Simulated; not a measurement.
Crystal: SiO2.

```
Si O
1.0
    -2.47729    2.47729    3.65567
     2.47729   -2.47729    3.65567
     2.47729    2.47729   -3.65567
Si O
2 4
Direct
  0.75000 0.25000 0.50000
  0.00000 0.00000 0.00000
  0.87500 0.02821 0.65321
  0.77821 0.12500 0.15321
  0.97179 0.62500 0.84679
  0.37500 0.22179 0.34679
```

The cell comes from a database or a generator and needn't be the stable form of this composition.

Base run:

- Program: an electronic-structure code
- Functional: r2SCAN
- Potentials or basis: built-in PAW
- Cutoff: 500 eV (not typed: the program's choice for these potentials)
- k mesh: 8 × 8 × 8
- Occupations: fermi-dirac, width 0.05 eV
- Spin: no spin polarisation

Its results: band gap on the k mesh 6.55 eV, direct; pressure 0.0 GPa; largest force 0.007 eV/Å.

After a change of settings the same cell gave: band gap on the k mesh 5.70 eV, direct; pressure -1.5 GPa; largest force 0.094 eV/Å. Which change was it?
A. functional from r2SCAN to PBE; cutoff from 500 eV (not typed: the program's choice for these potentials) to 420 eV (not typed: the program's choice for these potentials); k mesh from 8 × 8 × 8 to 3 × 3 × 3
B. functional from r2SCAN to PBE; cutoff from 500 eV (not typed: the program's choice for these potentials) to 250 eV
C. functional from r2SCAN to LDA; cutoff from 500 eV (not typed: the program's choice for these potentials) to 420 eV (not typed: the program's choice for these potentials)

C.

r2SCAN gives the wider gap, since meta-GGAs in the generalised Kohn-Sham scheme recover part of the derivative discontinuity.

Caveats: the PAW data sets come from PBE, with cores solved anew for the run's functional, which leaves a small shift of forces and pressure.

Wall-clock times with 6 atoms in the input: PBE single point (2 runs), 0.86 to 4.8 s each; LDA band structure, 28 s; r2SCAN band structure, 38 s. They ran on 2 threads of Arm Neoverse V1. Launch command: `dft run input.yaml --threads 2 --pin off --max-ram 5632MiB --backend cpu --events-out ev --progress --plain --runs-dir out`. This isn't a like-for-like benchmark. The hosts were shared, so the times are rough. The program was a development build.
